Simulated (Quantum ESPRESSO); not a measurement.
Crystal: SnS.

```
Sn S
1.0
     0.00000    2.90000    2.90000
     2.90000    0.00000    2.90000
     2.90000    2.90000    0.00000
Sn S
1 1
Direct
  0.50000 0.50000 0.50000
  0.00000 0.00000 0.00000
```

Measurements of this composition are mostly on another form, of space group No. 62.

Program: Quantum ESPRESSO 7.5. Alike in all runs: task dielectric tensor; no spin polarisation; cell as given; k mesh 6 × 6 × 6, shifted; cutoff (eV) 925; smearing fermi-dirac 0.05 eV.

Problem. Order these runs on this cell by their pressure, lowest first.
A. level WC; potentials or basis GBRV 1.5 PBE
B. level LDA; potentials or basis GBRV 1.5 LDA; form of the LDA correlation PZ81
C. level BLYP; potentials or basis GBRV 1.5 PBE

Solution. B (-3.3 GPa), A (-1.6 GPa), C (5.6 GPa).

Caveats: the cell is more than 3 GPa from zero pressure, which shifts response properties (some runs); the potentials were made for another functional, which shifts forces and pressure (some runs).

Cost: 3 timed runs behind this (inputs of 2 atoms) took 5.8 to 6.2 min of wall time each, on one thread of Arm Neoverse V2. The hosts were shared, so the times are rough.
